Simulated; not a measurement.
Sc3CoC4: constraining the magnetisation

Sc3CoC4 is taken as a measured crystal structure (space group Immm), 8 atoms in the cell. Source: COD entry 2300713; it may be a high-temperature, high-pressure or metastable form.

```
CELL_PARAMETERS angstrom
-1.69150 2.18500 5.99100
1.69150 -2.18500 5.99100
1.69150 2.18500 -5.99100
ATOMIC_POSITIONS crystal
Sc 0.00000 0.50000 0.50000
Sc 0.68806 0.68806 0.00000
Sc 0.31194 0.31194 0.00000
Co 0.50000 0.00000 0.50000
C 0.04137 0.87507 0.16630
C 0.70877 0.87507 0.83370
C 0.95863 0.12493 0.83370
C 0.29123 0.12493 0.16630
```

Numbers behind element symbols give the atom's place in this list.

All numbers below come from an electronic-structure code, DFT, PBE, PAW, plane waves, scalar-relativistic.

```
Plane-wave cutoff : 420 eV
k-point mesh      : 4×5×7 (Γ-centred)
Occupations       : Fermi–Dirac smearing, 0.1 eV
```

Site moments are integrals over atomic spheres and don't add up to the total.

For a metal this mesh leaves errors of several meV/atom. The mesh has less symmetry than the lattice, which lowers the symmetry of the run.

The total moment of the cell is held fixed (separate Fermi levels for the two spins), shared at the start among the Co atoms with one sign; no search for lower states follows. F is the free energy per cell, and F(lowest) that of the lowest run, the runs with a free moment included. Each row is one local solution, which need not be the lowest state at that M. The run at M = 0 starts without moments and gives the spin-unpolarised solution. The cell holds one magnetic atom, so only parallel order fits; orders in a larger cell may lie lower. The program warns that the SCF threshold is loose for stress, so pressures can be off by 0.1 GPa or more.

The run at M = 0.90 μB took 24 s on 2 threads of Arm Neoverse V1 (shared host), peak memory 0.64 GiB.

```csv
fixed M (μB/cell),F − F(lowest) (meV/cell),moments of Co4 (μB),pressure (GPa)
0.00,0,0.00,0.4
0.22,4,0.11,0.5
0.45,19,0.23,0.5
0.67,42,0.35,0.6
0.90,78,0.46,0.7
1.12,123,0.57,0.8
1.35,183,0.68,1.0
1.57,252,0.78,1.2
1.80,335,0.89,1.4
```

The lowest fixed-moment run is the one at M = 0.00 μB (0 meV). With the constraint released: “usual moment, free total moment [Co4 3.00 μB]” ends at 0.00 μB, 0 meV; “usual moment scaled by 0.1, free total moment [Co4 0.30 μB]” ends at 0.00 μB, 0 meV. The k-mesh has less symmetry than the lattice, and differences of a few meV aren't converged.
